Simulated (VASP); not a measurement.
# InAs (P6_3mc) in VASP: a series of runs, part 2 of 2

VASP 6.6.1.

### Step 3. Single point, PBE

The input, INCAR:

```
SYSTEM = InAs
  ALGO = Fast
  EDIFF = 1E-6
  ENCUT = 520
  GGA = PE
  ISIF = 2
  ISMEAR = 0
  LASPH = .TRUE.
  LCHARG = .FALSE.
  LREAL = .FALSE.
  LWAVE = .FALSE.
  NELM = 60
  PREC = Accurate
  SIGMA = 0.028999999999999998
```

The input, KPOINTS:

```
k-points
0
G
  7 7 4
  0 0 0
```

The input, POSCAR:

```
InAs
1.0
    4.3113997005      0.0000000000      0.0000000000
   -2.1556998503      3.7337816665      0.0000000000
    0.0000000000      0.0000000000      7.0887855800
In As
2 2
Direct
    0.3333333333      0.6666666667      0.0005881400
    0.6666666667      0.3333333333      0.5005881400
    0.3333333333      0.6666666667      0.3749118600
    0.6666666667      0.3333333333      0.8749118600
```

Potentials or basis: VASP PAW PBE potentials, release 64 (In_d, As).

Started as:

```
$ cat potpaw_PBE.64/In_d/POTCAR potpaw_PBE.64/As/POTCAR > POTCAR
$ mpirun -np 1 vasp_std > vasp.out
```

Run time: 27 s. Hardware: 1 thread of Intel Xeon 6975P-C (Granite Rapids), shared host; peak memory 0.25 GiB.

The run converged. Its results:

- Free energy: -15.3708 eV
- Pressure: 2.0 GPa
- Largest force: 0.010 eV/Å
- Band gap on the k mesh: none (metal or under the smearing width)

Forces in eV/Å, atoms in the order of the input:
```
In   0.000  0.000  0.010
In   0.000  0.000  0.010
As   0.000  0.000 -0.010
As   0.000  0.000 -0.010
```

Levels at points of the mesh, in eV from the Fermi level:
```csv
k point,band 15,band 16,band 17,band 18,band 19,band 20,band 21,band 22
"(0.00, 0.00, 0.00)",-1.01,-0.35,-0.09,0.00,0.00,0.67,3.74,3.74
"(0.00, 0.00, 0.50)",-0.56,-0.56,-0.56,-0.56,1.21,1.21,4.37,4.38
```

Caveat: this crystal is a semiconductor, whose small gap the functional closes, so the metal is an error of the method.

### Step 4. Relaxation of cell and atoms, PBE

The input, INCAR:

```
PREC     = Accurate       # precision mode
ENCUT    = 600            # plane-wave cutoff, eV
EDIFF    = 1E-6           # SCF threshold, eV
ISMEAR   = -1             # smearing method
SIGMA    = 0.05           # smearing width, eV
LREAL    = F              # projectors in reciprocal space
LASPH    = T              # aspherical terms in the spheres
NELM     = 100            # most SCF steps
ALGO     = Normal         # electronic algorithm
ISIF     = 3              # what is computed and relaxed
LWAVE    = F              # write WAVECAR
LCHARG   = F              # write CHGCAR
GGA      = PE             # functional
IBRION   = 2              # ionic algorithm
NSW      = 40             # ionic steps
EDIFFG   = -0.01          # ionic threshold
```

The input, KPOINTS:

```
Automatic mesh
0
Gamma
  7 7 4
```

POSCAR is that of step 3.

Potentials or basis: VASP PAW PBE potentials, release 54 (In_d, As).

Started as:

```
$ cat potpaw_PBE.54/In_d/POTCAR potpaw_PBE.54/As/POTCAR > POTCAR
$ mpirun -np 1 vasp_std > vasp.out
```

Run time: 73 s. Hardware: 1 thread of Intel Xeon 6975P-C (Granite Rapids), shared host; peak memory 0.3 GiB.

Results (log left out):

```yaml
Free_energy: -15.3988 eV
Relaxed_volume: 29.64 Å³/atom
Relaxed_cell: a = 4.367 Å, b = 4.367 Å, c = 7.178 Å, α = 90.00°, β = 90.00°, γ = 120.00°
Space_group_after_relaxing_to_0.05_Å: P6_3mc (No. 186)
Energy_gained_by_relaxing: 6.8 meV/atom
Ionic_steps: 3
Pressure_after_relaxing: 0.0 GPa
Largest_force_after_relaxing: 0.007 eV/Å
Band_gap_on_the_k_mesh: none (metal or under the smearing width)
```

Forces on the atoms (eV/Å):
```
In   0.000  0.000 -0.007
In   0.000  0.000 -0.007
As   0.000  0.000  0.007
As   0.000  0.000  0.007
```

Step by step:
| step | energy change (eV) | largest force (eV/Å) | pressure (GPa) | volume (Å³) |
| --- | --- | --- | --- | --- |
| 1 | 0.0000 | 0.0087 | 2.04 | 114.11 |
| 2 | -0.0239 | 0.0127 | -0.64 | 120.22 |
| 3 | -0.0273 | 0.0073 | 0.00 | 118.56 |

Final structure:
```cif
data_structure
_symmetry_space_group_name_H-M 'P 1'
_symmetry_Int_Tables_number 1
_cell_length_a 4.3674
_cell_length_b 4.3674
_cell_length_c 7.1776
_cell_angle_alpha 90.000
_cell_angle_beta 90.000
_cell_angle_gamma 120.000
_cell_volume 118.56
loop_
_atom_site_label
_atom_site_type_symbol
_atom_site_fract_x
_atom_site_fract_y
_atom_site_fract_z
_atom_site_occupancy
In1 In 0.33333 0.66667 0.00063 1
In2 In 0.66667 0.33333 0.50063 1
As1 As 0.33333 0.66667 0.37487 1
As2 As 0.66667 0.33333 0.87487 1
```

Levels at points of the mesh, in eV from the Fermi level:
| k point | band 14 | band 15 | band 16 | band 17 | band 18 | band 19 | band 20 | band 21 | band 22 |
| --- | --- | --- | --- | --- | --- | --- | --- | --- | --- |
| (0.00, 0.00, 0.00) | -0.98 | -0.98 | -0.56 | -0.12 | -0.02 | -0.02 | 0.58 | 3.70 | 3.70 |
| (0.00, 0.00, 0.50) | -3.68 | -0.55 | -0.55 | -0.55 | -0.55 | 1.09 | 1.09 | 4.32 | 4.32 |

Caveat: this crystal is a semiconductor, whose small gap the functional closes, so the metal is an error of the method.

### Step 5. Relaxation of cell and atoms, PBE

Changes to INCAR since step 4:

```diff
@@ -1,3 +1,3 @@
 PREC     = Accurate       # precision mode
-ENCUT    = 600            # plane-wave cutoff, eV
+ENCUT    = 580            # plane-wave cutoff, eV
 EDIFF    = 1E-6           # SCF threshold, eV
@@ -7,3 +7,3 @@
 LASPH    = T              # aspherical terms in the spheres
-NELM     = 100            # most SCF steps
+NELM     = 80             # most SCF steps
 ALGO     = Normal         # electronic algorithm
```

The input, KPOINTS:

```
regular mesh
0
Gamma
  7 7 4
```

POSCAR is that of step 4.

Potentials or basis: VASP PAW PBE potentials, release 54 (In, As).

Started as:

```
$ cat potpaw_PBE.54/In/POTCAR potpaw_PBE.54/As/POTCAR > POTCAR
$ mpirun -np 1 vasp_std > vasp.out
```

It took 40 s on 1 thread of Intel Xeon 6975P-C (Granite Rapids), shared host; peak memory 0.28 GiB.

It converged, with:

- Free energy: -15.3581 eV
- Relaxed volume: 29.95 Å³/atom
- Relaxed cell: a = 4.383 Å, b = 4.383 Å, c = 7.202 Å, α = 90.00°, β = 90.00°, γ = 120.00°
- Space group after relaxing (to 0.05 Å): P6_3mc (No. 186)
- Energy gained by relaxing: 11.5 meV/atom
- Ionic steps: 3
- Pressure after relaxing: 0.0 GPa
- Largest force after relaxing: 0.010 eV/Å
- Band gap on the k mesh: none (metal or under the smearing width)

Forces in eV/Å, atoms in the order of the input:
```
In   0.000  0.000 -0.010
In   0.000  0.000 -0.010
As   0.000  0.000  0.010
As   0.000  0.000  0.010
```

Step by step:
| step | energy change (eV) | largest force (eV/Å) | pressure (GPa) | volume (Å³) |
| --- | --- | --- | --- | --- |
| 1 | 0.0000 | 0.0114 | 2.71 | 114.11 |
| 2 | -0.0384 | 0.0172 | -0.95 | 122.27 |
| 3 | -0.0459 | 0.0098 | 0.01 | 119.80 |

Final structure:
```yaml
crystal:
  lattice:
    - [4.38275, 0.00000, 0.00000]
    - [-2.19138, 3.79558, 0.00000]
    - [0.00000, 0.00000, 7.20184]
  atoms:
    - { symbol: In, position: [0.33333, 0.66667, 0.00064] }
    - { symbol: In, position: [0.66667, 0.33333, 0.50064] }
    - { symbol: As, position: [0.33333, 0.66667, 0.37486] }
    - { symbol: As, position: [0.66667, 0.33333, 0.87486] }
```

Levels at points of the mesh, in eV from the Fermi level:
| k point | band 5 | band 6 | band 7 | band 8 | band 9 | band 10 | band 11 | band 12 |
| --- | --- | --- | --- | --- | --- | --- | --- | --- |
| (0.00, 0.00, 0.00) | -0.96 | -0.57 | -0.12 | -0.03 | -0.03 | 0.59 | 3.72 | 3.72 |
| (0.00, 0.00, 0.50) | -0.54 | -0.54 | -0.54 | -0.54 | 1.09 | 1.09 | 4.33 | 4.33 |

Caveat: this crystal is a semiconductor, whose small gap the functional closes, so the metal is an error of the method.

### Step 6. Single point, PBE

The input, INCAR:

```
PREC = Accurate ; ENCUT = 520
EDIFF = 1E-7 ; ISMEAR = 0
SIGMA = 0.012 ; LREAL = False
LASPH = True ; NELM = 60
ALGO = Normal ; ISIF = 2
LWAVE = False ; LCHARG = True
GGA = PE ; LELF = True
LVHAR = True ; NBANDS = 26
```

The input, KPOINTS:

```
Automatic mesh
0
Gamma
  7 7 4
```

POSCAR is that of step 5.

Potentials or basis: VASP PAW PBE potentials, release 64 (In_d, As).

Started as:

```
$ cat potpaw_PBE.64/In_d/POTCAR potpaw_PBE.64/As/POTCAR > POTCAR
$ mpirun -np 1 vasp_std > vasp.out
```

OUTCAR:

```text
PREC = Accurate
   ENCUT = 520
   EDIFF = 1E-7
   ISMEAR = 0
   LREAL = False
   LASPH = True
   NELM = 60
   ISIF = 2
   GGA = PE

 ion  position               nearest neighbor table
   1  0.333  0.667  0.001-   4 2.64   4 2.64   4 2.64   3 2.65
   2  0.667  0.333  0.501-   3 2.64   3 2.64   3 2.64   4 2.65
   3  0.333  0.667  0.375-   2 2.64   2 2.64   2 2.64   1 2.65
   4  0.667  0.333  0.875-   1 2.64   1 2.64   1 2.64   2 2.65

  LATTYP: Found a hexagonal cell.
[... 894 lines left out ...]
  FORCE on cell =-STRESS in cart. coord.  units (eV):
  Direction    XX          YY          ZZ          XY          YZ          ZX
  --------------------------------------------------------------------------------------
  -------------------------------------------------------------------------------------
  Total        1.4536230      1.4536230      1.4042227     -0.0000000     -0.0000000      0.0000000
  in kB       20.4090756     20.4090756     19.7154883     -0.0000000     -0.0000000      0.0000000
  external PRESSURE =      20.1778798 kB  Pullay stress =       0.0000000 kB

 VOLUME and BASIS-vectors are now :
 -----------------------------------------------------------------------------
  energy-cutoff  :      520.00
  volume of cell :      114.11
      direct lattice vectors                 reciprocal lattice vectors
     4.311399700  0.000000000  0.000000000     0.231943236  0.133912490  0.000000000
    -2.155699850  3.733781667  0.000000000     0.000000000  0.267824980  0.000000000
     0.000000000  0.000000000  7.088785580     0.000000000  0.000000000  0.141067887

 POSITION                                       TOTAL-FORCE (eV/Angst)
 -----------------------------------------------------------------------------------
     -0.00000      2.48919      0.00417         0.000000      0.000000      0.010272
      2.15570      1.24459      3.54856        -0.000000     -0.000000      0.010272
     -0.00000      2.48919      2.65767         0.000000     -0.000000     -0.010272
      2.15570      1.24459      6.20206         0.000000      0.000000     -0.010272
 -----------------------------------------------------------------------------------
    total drift:                               -0.000000      0.000000      0.000533

  FREE ENERGIE OF THE ION-ELECTRON SYSTEM (eV)
  ---------------------------------------------------
  free  energy   TOTEN  =       -15.3707187321 eV

  energy  without entropy=      -15.3706496477  energy(sigma->0) =      -15.37068419
```

stdout:

```text
POSCAR found type information on POSCAR InAs
 POSCAR found :  2 types and       4 ions
 scaLAPACK will be used
 LDA part: xc-table for (Slater+PW92), standard interpolation
 POSCAR, INCAR and KPOINTS ok, starting setup
 FFT: planning ... GRIDC
 FFT: planning ... GRID_SOFT
 FFT: planning ... GRID
 WAVECAR not read
 entering main loop
```

Run time: 43 s. Hardware: 1 thread of AMD EPYC 9R45 (Zen 5), shared host; peak memory 0.22 GiB.

What came out:

```
Free energy            : -15.3707 eV
Pressure               : 2.0 GPa
Largest force          : 0.010 eV/Å
Band gap on the k mesh : none (metal or under the smearing width)
```

Forces in eV/Å, atoms in the order of the input:
```
In   0.000  0.000  0.010
In   0.000  0.000  0.010
As   0.000  0.000 -0.010
As   0.000  0.000 -0.010
```

Levels at points of the mesh, in eV from the Fermi level:
```tsv
k point	band 15	band 16	band 17	band 18	band 19	band 20	band 21	band 22
(0.00, 0.00, 0.00)	-1.01	-0.35	-0.09	0.00	0.00	0.67	3.74	3.74
(0.00, 0.00, 0.50)	-0.56	-0.56	-0.56	-0.56	1.21	1.21	4.37	4.37
```

Caveat: this crystal is a semiconductor, whose small gap the functional closes, so the metal is an error of the method.

### Step 7. The reference run

An earlier run on the cell as given: functional PBE; potentials or basis VASP PAW PBE potentials, release 64 (In_d, As); cutoff 520 eV; k mesh 7 × 7 × 4; occupations fermi-dirac, width 0.05 eV; no spin polarisation.

* Pressure: 2.0 GPa
* Largest force: 0.009 eV/Å
* Band gap on the k mesh: none (metal or under the smearing width)

### Step 8. Overview

| task | potentials or basis | cell | cutoff (eV) | smearing | gap on the mesh (eV) | pressure (GPa) | relaxed volume (Å³/atom) | largest force (eV/Å) |
| --- | --- | --- | --- | --- | --- | --- | --- | --- |
| single point | VASP PAW PBE potentials, release 64 (In_d, As) | as given | 520 | gaussian 0.016 eV | none | 2.0 | - | 0.01 |
| single point | VASP PAW PBE potentials, release 64 (In_d, As) | as given | 520 | gaussian 0.029 eV | none | 2.0 | - | 0.01 |
| relaxation of cell and atoms | VASP PAW PBE potentials, release 54 (In_d, As) | relaxed | 600 | fermi-dirac 0.05 eV | none | 0.0 | 29.64 | 0.01 |
| relaxation of cell and atoms | VASP PAW PBE potentials, release 54 (In, As) | relaxed | 580 | fermi-dirac 0.05 eV | none | 0.0 | 29.95 | 0.01 |
| single point | VASP PAW PBE potentials, release 64 (In_d, As) | as given | 520 | gaussian 0.012 eV | none | 2.0 | - | 0.01 |
| single point | VASP PAW PBE potentials, release 64 (In_d, As) | as given | 520 | fermi-dirac 0.05 eV | none | 2.0 | - | 0.01 |

Alike in all rows: level PBE; no spin polarisation; k mesh 7 × 7 × 4.

Caveats: this crystal is a semiconductor, whose small gap the functional closes, so the metal is an error of the method.

Absolute energies hang on the potentials; compare differences alone.
